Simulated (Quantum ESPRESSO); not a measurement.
# Grüneisen parameters and expansion of ZnSe (F-43m)

Aim: how the vibrations of ZnSe shift with volume, and the expansion that follows.

Calculated with Quantum ESPRESSO 7.5; DFT LDA, scalar-relativistic, plane waves, GBRV ultrasoft pseudopotentials.

**What experiment says.**

“Phonon-based partition of (ZnSe-like) semiconductor mixed crystals on approach to their pressure-induced structural transition” (2020, arxiv:2008.07187) quotes from earlier work for ZnSe, zincblende (pure ZnSe, earlier work): Raman mode (TO) about 207 cm⁻¹ [Literature Raman frequency quoted as a normalising parameter in the cross-section model].

**1. The starting structure**

Symmetry: F-43m, No. 216, cubic system. The conventional cell has a = 5.668 Å, b = 5.668 Å, c = 5.668 Å, α = 90.00°, β = 90.00°, γ = 90.00°. Zn has 4 Se at 2.45 Å nearest. Se has 4 Zn at 2.45 Å nearest. Farther neighbours and most contacts between anions are not listed.

**2. Probe on a coarse mesh**

Before spending time, one coarse run tells the gap and the pressure of the starting cell.

Contents of probe.in:

```
&CONTROL
  calculation = 'scf'
  prefix      = 'x'
  outdir      = './tmp'
  pseudo_dir  = './pseudo'
  tprnfor     = .true.
  tstress     = .true.
  verbosity   = 'high'
/
&SYSTEM
  ibrav       = 0
  nat         = 2
  ntyp        = 2
  ecutwfc     = 45.0
  ecutrho     = 270.0
  occupations = 'smearing'
  smearing    = 'gaussian'
  degauss     = 0.01
/
&ELECTRONS
  conv_thr         = 1.0d-07
  mixing_beta      = 0.7
  electron_maxstep = 100
/
ATOMIC_SPECIES
 Zn     65.3800  Zn.upf
 Se     78.9710  Se.upf
CELL_PARAMETERS angstrom
     0.000000000    2.833800000    2.833800000
     2.833800000    0.000000000    2.833800000
     2.833800000    2.833800000    0.000000000
ATOMIC_POSITIONS crystal
 Zn     0.000000000   0.000000000   0.000000000
 Se     0.250000000   0.250000000   0.250000000
K_POINTS automatic
 6 6 6 0 0 0
```

On the command line:

```console
> OMP_NUM_THREADS=1 mpirun -n 8 pw.x -nk 8 -in probe.in > probe.out
```

Output:

```text
Program PWSCF v.7.5

     This program is part of the open-source Quantum ESPRESSO suite
     for quantum simulation of materials; please cite
         "P. Giannozzi et al., J. Phys.:Condens. Matter 21 395502 (2009);
         "P. Giannozzi et al., J. Phys.:Condens. Matter 29 465901 (2017);
         "P. Giannozzi et al., J. Chem. Phys. 152 154105 (2020);
     in publications or presentations arising from this work. More details at

     Message from routine setup:
     using ibrav=0 with symmetry is DISCOURAGED, use correct ibrav instead

     G-vector sticks info
     --------------------
     sticks:   dense  smooth     PW     G-vecs:    dense   smooth      PW
     Sum        1069     721    211                23049    12507    2109

     Using Slab Decomposition

     bravais-lattice index     =            0
     lattice parameter (alat)  =       7.5733  a.u.
     unit-cell volume          =     307.1384 (a.u.)^3
     number of atoms/cell      =            2
     number of atomic types    =            2
     number of electrons       =        26.00
     number of Kohn-Sham states=           17
     kinetic-energy cutoff     =      45.0000  Ry
     charge density cutoff     =     270.0000  Ry
     scf convergence threshold =      1.0E-07
     mixing beta               =       0.7000
     number of iterations used =            8  plain     mixing
     Exchange-correlation= SLA  PZ   NOGX NOGC
                           (   1   1   0   0   0   0   0)

     celldm(1)=   7.573263  celldm(2)=   0.000000  celldm(3)=   0.000000
     celldm(4)=   0.000000  celldm(5)=   0.000000  celldm(6)=   0.000000

     crystal axes: (cart. coord. in units of alat)
               a(1) = (   0.000000   0.707107   0.707107 )
               a(2) = (   0.707107   0.000000   0.707107 )
               a(3) = (   0.707107   0.707107   0.000000 )

     reciprocal axes: (cart. coord. in units 2 pi/alat)
               b(1) = ( -0.707107  0.707107  0.707107 )
               b(2) = (  0.707107 -0.707107  0.707107 )
               b(3) = (  0.707107  0.707107 -0.707107 )

     PseudoPot. # 1 for Zn read from file:
     ./pseudo/Zn.upf
     Pseudo is Ultrasoft, Zval = 20.0
     Using radial grid of  943 points,  6 beta functions with:
                l(1) =   0
                l(2) =   0
                l(3) =   1
                l(4) =   1
                l(5) =   2
                l(6) =   2
     Q(r) pseudized with  8 coefficients,  rinner =    1.100   1.100   1.100
                                                       1.100   1.100

     PseudoPot. # 2 for Se read from file:
     ./pseudo/Se.upf
     Pseudo is Ultrasoft + core correction, Zval =  6.0
     Using radial grid of  877 points,  6 beta functions with:
                l(1) =   0
                l(2) =   0
                l(3) =   1
                l(4) =   1
                l(5) =   2
                l(6) =   2
     Q(r) pseudized with  8 coefficients,  rinner =    1.300   1.300   1.300
                                                       1.300   1.300

     atomic species   valence    mass     pseudopotential
     Zn               20.00    65.38000     Zn( 1.00)
     Se                6.00    78.97100     Se( 1.00)

     24 Sym. Ops. (no inversion) found

                                    s                        frac. trans.

      isym =  1     identity

 cryst.   s( 1) = (     1          0          0      )
                  (     0          1          0      )
                  (     0          0          1      )

 cart.    s( 1) = (  1.0000000 -0.0000000  0.0000000 )
                  ( -0.0000000  1.0000000  0.0000000 )
                  ( -0.0000000  0.0000000  1.0000000 )

      isym =  2     180 deg rotation - cart. axis [0,0,1]

 cryst.   s( 2) = (     0          1         -1      )
                  (     1          0         -1      )
                  (     0          0         -1      )

 cart.    s( 2) = ( -1.0000000  0.0000000  0.0000000 )
                  (  0.0000000 -1.0000000  0.0000000 )
                  (  0.0000000 -0.0000000  1.0000000 )

      isym =  3     180 deg rotation - cart. axis [0,1,0]

 cryst.   s( 3) = (     0         -1          1      )
                  (     0         -1          0      )
                  (     1         -1          0      )

 cart.    s( 3) = ( -1.0000000 -0.0000000 -0.0000000 )
                  (  0.0000000  1.0000000 -0.0000000 )
                  (  0.0000000  0.0000000 -1.0000000 )

      isym =  4     180 deg rotation - cart. axis [1,0,0]

 cryst.   s( 4) = (    -1          0          0      )
                  (    -1          0          1      )
                  (    -1          1          0      )

 cart.    s( 4) = (  1.0000000  0.0000000 -0.0000000 )
                  ( -0.0000000 -1.0000000 -0.0000000 )
                  ( -0.0000000 -0.0000000 -1.0000000 )

      isym =  5     120 deg rotation - cart. axis [-1,-1,-1]

 cryst.   s( 5) = (     0          0          1      )
[...]
cart.    s( 5) = (  0.0000000  1.0000000 -0.0000000 )
[...]
isym =  6     120 deg rotation - cart. axis [-1,1,1]

 cryst.   s( 6) = (     1         -1          0      )
[...]
cart.    s( 6) = ( -0.0000000 -1.0000000 -0.0000000 )
[...]
isym =  7     120 deg rotation - cart. axis [1,1,-1]

 cryst.   s( 7) = (    -1          1          0      )
[...]
cart.    s( 7) = ( -0.0000000  1.0000000  0.0000000 )
[...]
isym =  8     120 deg rotation - cart. axis [1,-1,1]

 cryst.   s( 8) = (     0          0         -1      )
[...]
cart.    s( 8) = (  0.0000000 -1.0000000  0.0000000 )
[...]
isym =  9     120 deg rotation - cart. axis [1,1,1]

 cryst.   s( 9) = (     0          1          0      )
[...]
cart.    s( 9) = ( -0.0000000  0.0000000  1.0000000 )
[...]
isym = 10     120 deg rotation - cart. axis [-1,1,-1]

 cryst.   s(10) = (    -1          0          1      )
[...]
cart.    s(10) = (  0.0000000 -0.0000000  1.0000000 )
[...]
isym = 11     120 deg rotation - cart. axis [1,-1,-1]

 cryst.   s(11) = (     1          0         -1      )
[...]
cart.    s(11) = (  0.0000000  0.0000000 -1.0000000 )
[...]
isym = 12     120 deg rotation - cart. axis [-1,-1,1]

 cryst.   s(12) = (     0         -1          0      )
[...]
cart.    s(12) = ( -0.0000000 -0.0000000 -1.0000000 )
[...]
1.0000   1.0000   1.0000   1.0000   1.0000   0.0000   0.0000   0.0000
     0.0000

          k = 0.2357 0.2357-0.2357 (  1561 PWs)   bands (ev):

  -118.4257 -73.0571 -73.0569 -73.0569  -6.7215  -0.5539  -0.5539  -0.4546
    -0.2556  -0.2556   1.8985   5.3477   5.3477   8.5153  12.4175  12.4175
    13.4105

     occupation numbers
     1.0000   1.0000   1.0000   1.0000   1.0000   1.0000   1.0000   1.0000
     1.0000   1.0000   1.0000   1.0000   1.0000   0.0000   0.0000   0.0000
     0.0000

          k =-0.3536-0.3536 0.3536 (  1568 PWs)   bands (ev):

  -118.4257 -73.0571 -73.0570 -73.0570  -6.4968  -0.5381  -0.5381  -0.2439
    -0.2439  -0.1053   0.7349   5.1588   5.1588   8.3779  12.3248  12.3248
    14.3738

     occupation numbers
     1.0000   1.0000   1.0000   1.0000   1.0000   1.0000   1.0000   1.0000
     1.0000   1.0000   1.0000   1.0000   1.0000   0.0000   0.0000   0.0000
     0.0000

          k = 0.2357 0.0000-0.0000 (  1551 PWs)   bands (ev):

[...]
12.8585

     occupation numbers
[...]
0.0000

          k = 0.3536 0.1179-0.1179 (  1560 PWs)   bands (ev):

[...]
13.5134

     occupation numbers
[...]
0.0000

          k =-0.2357-0.4714 0.4714 (  1567 PWs)   bands (ev):

[...]
13.8723

     occupation numbers
[...]
0.0000

          k =-0.1179-0.3536 0.3536 (  1569 PWs)   bands (ev):

[...]
13.5574

     occupation numbers
[...]
0.0000

          k = 0.0000-0.2357 0.2357 (  1558 PWs)   bands (ev):

[...]
occupation numbers
[...]
k = 0.4714 0.0000-0.0000 (  1580 PWs)   bands (ev):

[...]
occupation numbers
[...]
k =-0.1179-0.5893 0.5893 (  1582 PWs)   bands (ev):

[...]
occupation numbers
[...]
k =-0.0000-0.4714 0.4714 (  1568 PWs)   bands (ev):

[...]
occupation numbers
[...]
k =-0.7071 0.0000 0.0000 (  1588 PWs)   bands (ev):

[...]
17.1167

     occupation numbers
[...]
0.0000

          k =-0.2357-0.4714 0.7071 (  1564 PWs)   bands (ev):

[...]
15.0257

     occupation numbers
[...]
0.0000

          k =-0.1179-0.3536 0.5893 (  1566 PWs)   bands (ev):

  -118.4257 -73.0571 -73.0570 -73.0569  -6.2950  -0.5126  -0.4602  -0.2987
    -0.2675  -0.0187   1.2200   3.1512   4.1299  10.6818  11.4442  13.0249
    14.8727

     occupation numbers
     1.0000   1.0000   1.0000   1.0000   1.0000   1.0000   1.0000   1.0000
     1.0000   1.0000   1.0000   1.0000   1.0000   0.0000   0.0000   0.0000
     0.0000

          k =-0.7071 0.2357 0.0000 (  1578 PWs)   bands (ev):

  -118.4257 -73.0571 -73.0571 -73.0570  -6.2239  -0.5262  -0.4138  -0.3408
    -0.2477   0.0078   1.2537   3.3721   3.4445  10.3469  10.7161  14.1474
    14.4841

     occupation numbers
     1.0000   1.0000   1.0000   1.0000   1.0000   1.0000   1.0000   1.0000
     1.0000   1.0000   1.0000   1.0000   1.0000   0.0000   0.0000   0.0000
     0.0000

     the Fermi energy is     6.5573 ev

!    total energy              =    -504.52403001 Ry
     estimated scf accuracy    <       0.00000002 Ry
     smearing contrib. (-TS)   =      -0.00000000 Ry
     internal energy E=F+TS    =    -504.52403001 Ry

     The total energy is F=E-TS. E is the sum of the following terms:
     one-electron contribution =    -469.97346078 Ry
     hartree contribution      =     240.90984159 Ry
     xc contribution           =     -70.84592314 Ry
     ewald contribution        =    -204.61448768 Ry

     convergence has been achieved in   6 iterations

     Forces acting on atoms (cartesian axes, Ry/au):

     atom    1 type  1   force =     0.00000000    0.00000000    0.00000000
     atom    2 type  2   force =     0.00000000    0.00000000    0.00000000
     The non-local contrib.  to forces
     atom    1 type  1   force =    -0.00000000   -0.00000000    0.00000000
     atom    2 type  2   force =    -0.00000000   -0.00000000    0.00000000
     The ionic contribution  to forces
     atom    1 type  1   force =     0.00000000    0.00000000    0.00000000
     atom    2 type  2   force =     0.00000000    0.00000000   -0.00000000
     The local contribution  to forces
     atom    1 type  1   force =     0.00000000    0.00000000    0.00000000
     atom    2 type  2   force =     0.00000000    0.00000000    0.00000000
     The core correction contribution to forces
     atom    1 type  1   force =     0.00000000    0.00000000    0.00000000
     atom    2 type  2   force =     0.00000000   -0.00000000    0.00000000
     The Hubbard contrib.    to forces
     atom    1 type  1   force =     0.00000000    0.00000000    0.00000000
     atom    2 type  2   force =     0.00000000    0.00000000    0.00000000
     The SCF correction term to forces
     atom    1 type  1   force =     0.00000000    0.00000000    0.00000000
     atom    2 type  2   force =    -0.00000000   -0.00000000   -0.00000000

     Total force =     0.000000     Total SCF correction =     0.000000

     Computing stress (Cartesian axis) and pressure

          total   stress  (Ry/bohr**3)                   (kbar)     P=      -33.39
  -0.00022697   0.00000000  -0.00000000          -33.39        0.00       -0.00
   0.00000000  -0.00022697   0.00000000            0.00      -33.39        0.00
  -0.00000000   0.00000000  -0.00022697           -0.00        0.00      -33.39

     kinetic stress (kbar)  14924.32     -0.00      0.00
                               -0.00  14924.32     -0.00
                                0.00     -0.00  14924.32

     local   stress (kbar) -14744.53      0.00      0.00
                                0.00 -14744.53      0.00
                                0.00      0.00 -14744.53

     nonloc. stress (kbar)   1367.16     -0.00      0.00
                               -0.00   1367.16      0.00
                                0.00      0.00   1367.16

     hartree stress (kbar)  38461.55     -0.00     -0.00
                               -0.00  38461.55      0.00
                               -0.00      0.00  38461.55

     exc-cor stress (kbar)   4640.18      0.00      0.00
                                0.00   4640.18      0.00
                                0.00      0.00   4640.18

     corecor stress (kbar) -12015.11      0.00      0.00
                                0.00 -12015.11      0.00
                                0.00      0.00 -12015.11

     ewald   stress (kbar) -32666.95      0.00      0.00
                                0.00 -32666.95      0.00
                                0.00      0.00 -32666.95

     hubbard stress (kbar)      0.00      0.00      0.00
                                0.00      0.00      0.00
                                0.00      0.00      0.00

     DFT-D   stress (kbar)      0.00      0.00      0.00
[...]
XDM     stress (kbar)      0.00      0.00      0.00
[...]
dft-nl  stress (kbar)      0.00      0.00      0.00
                                0.00      0.00      0.00
                                0.00      0.00      0.00

     TS-vdW  stress (kbar)      0.00      0.00      0.00
                                0.00      0.00      0.00
                                0.00      0.00      0.00

     MDB     stress (kbar)      0.00      0.00      0.00
                                0.00      0.00      0.00
                                0.00      0.00      0.00

     3D-RISM stress (kbar)      0.00      0.00      0.00
                                0.00      0.00      0.00
                                0.00      0.00      0.00

     Writing all to output data dir ./tmp/x.save/ :
     XML data file, charge density, pseudopotentials, collected wavefunctions

   JOB DONE.
```

Elapsed: 2.5 s, on 8 MPI ranks of Arm Neoverse V1, shared host.

Numbers from this step:

```
volume per atom   : 22.76 Å³
pressure          : -3.339 GPa
gap on the k-mesh : 1.021 eV
```

The start is under -3.3 GPa at this level and looks like an insulator or semiconductor on this mesh.

[end of part 1 of 9]

[Logs are printed without paths, hosts, clocks, repeated set-up lines and the standing remarks that a program may print on its own settings, such as how far it seeks lower states.]

[Hosts, paths, dates, database ids (printed as entryN), source tags and the programs' standing remarks are cut or masked in the printed files.]

[A step with changed settings may run another functional than the one named; its input shows which.]

[Of the runs on displaced cells, only some may be shown.]
